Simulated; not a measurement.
A plane-wave run on Li₂CuW₂O₈

Input file of the program:

```yaml
crystal:
  lattice:
    - [5.047823, 0.0, 0.0]
    - [2.268649, 5.10507, 0.0]
    - [0.418479, 1.976252, 5.632973]
  atoms:
    - { symbol: O, position: [0.2779, 0.2686, 0.089] }
    - { symbol: O, position: [0.7221, 0.7314, 0.911] }
    - { symbol: W, position: [0.2732, 0.9619, 0.3385] }
    - { symbol: W, position: [0.7268, 0.0381, 0.6615] }
    - { symbol: Cu, position: [0.5, 0.5, 0.0] }
    - { symbol: O, position: [0.8479, 0.2218, 0.3494] }
    - { symbol: O, position: [0.1521, 0.7782, 0.6506] }
    - { symbol: Li, position: [0.943, 0.573, 0.236] }
    - { symbol: Li, position: [0.057, 0.427, 0.764] }
    - { symbol: O, position: [0.2377, 0.7505, 0.181] }
    - { symbol: O, position: [0.7623, 0.2495, 0.819] }
    - { symbol: O, position: [0.664, 0.7878, 0.4381] }
    - { symbol: O, position: [0.336, 0.2122, 0.5619] }
kpoints:
  mp_grid: { grid: [4, 4, 3], shift: [0.5, 0.5, 0.0] }
magnetization:
  spin_polarized: false
scf:
  occupations: { method: fermi_dirac }
  lower_state_search: "off"
  max_iter: 200
hamiltonian:
  pseudopotentials: { kind: paw }
  xc: pbe
basis:
  ecutwfc: 420
  fft_grid_basis: typed
output:
  forces: true
  stress: true
  eigenvalues: true
  populations: true
  elf: true
  write_potential: true
  volumetric_format: npy
  dos:
    e_range: [-12, 8]
    de: 0.05
    projected: { site_lists: { Cu: [Cu], Li: [Li], O: [O], W: [W] } }
checkpoint:
  read: saved_state
```

The saved state is an earlier solution for the same cell, perhaps on another mesh. 

Output (shortened):

```
SCF iter   1: F=—  Δρ=9.72e-4  dr2=4.32e-4
SCF iter   2: F=—  Δρ=3.16e-4  dr2=1.61e-4
SCF iter   3: F=—  Δρ=1.98e-4  dr2=5.02e-5
SCF iter   4: F=—  Δρ=1.05e-4  dr2=1.31e-5
SCF iter   5: F=—  Δρ=8.52e-5  dr2=9.52e-6
SCF iter   6: F=—  Δρ=5.47e-5  dr2=3.47e-6
SCF iter   7: F=—  Δρ=2.08e-5  dr2=5.02e-7
SCF iter   8: F=—  Δρ=1.15e-5  dr2=1.40e-7
SCF iter   9: F=-32349.1018 eV  Δρ=3.91e-6  dr2=1.61e-8
Free energy (F): -32349.1018 eV
Harris-Foulkes:  -32349.1018 eV  (|F-HF|=1.13e-8)
Internal energy: -32348.9636 eV  (E = F + TS)
E sigma→0 (E₀):  -32349.0327 eV
Entropy (-TS):   -0.1382 eV (-10.632 meV/atom)
Fermi energy:    7.9106 eV
--- Per-component energies (eV) ---
  E_band       = -1248.7644
  E_kinetic    = 2625.2828
  E_local      = -10987.0904  (includes V_loc(G=0)·N_el)
  E_nonlocal   = 705.9849
  E_hartree    = 4389.4872
  E_xc         = -1228.0888
  E_vxc        = -1364.0256  (∫ρ·V_xc dr)
  E_paw        = -20091.0688  (= ΣΔE_a)
  E_vpaw       = -1007.9041  (= ΣTr[D̂ρ^β])
  E_aug_tail   = 0.0198  (compensation charges beyond the density's cutoff)
  E_ewald      = -7763.4903
  E_smearing   = -0.1382  (= −TS)
--- Forces (eV/Å), atoms counted from 1 ---
  atom   1  O     -0.0693    -0.1361     0.2195
  atom   2  O      0.0693     0.1361    -0.2195
  atom   3  W      0.3299    -0.1509    -0.0116
  atom   4  W     -0.3299     0.1509     0.0116
  atom   5  Cu     0.0000     0.0000     0.0000
  atom   6  O      0.2061    -0.3217     0.3588
  atom   7  O     -0.2061     0.3217    -0.3588
  atom   8  Li    -0.0079     0.0397    -0.0568
  atom   9  Li     0.0079    -0.0397     0.0568
  atom  10  O      0.2341     0.3120     0.2469
  atom  11  O     -0.2341    -0.3120    -0.2469
  atom  12  O     -0.5434     0.2896    -0.1957
  atom  13  O      0.5434    -0.2896     0.1957
--- Stress (GPa, compression-positive) ---
       -5.2807      -0.1600       0.4266
       -0.1600      -4.5021      -0.3944
        0.4266      -0.3944      -3.4047
  P = ⅓ Tr σ = -4.3959 GPa (-43.959 kbar)
```

Origin: a database entry at a rescaled volume. Caveats: many states at the Fermi level without spin polarisation, so a magnetic state may lie lower; the k mesh is coarse if the cell is a metal.

Cost: the run behind this (13 atoms in its input) took 14 s of wall time on one thread (processor not recorded). The program was a development build.
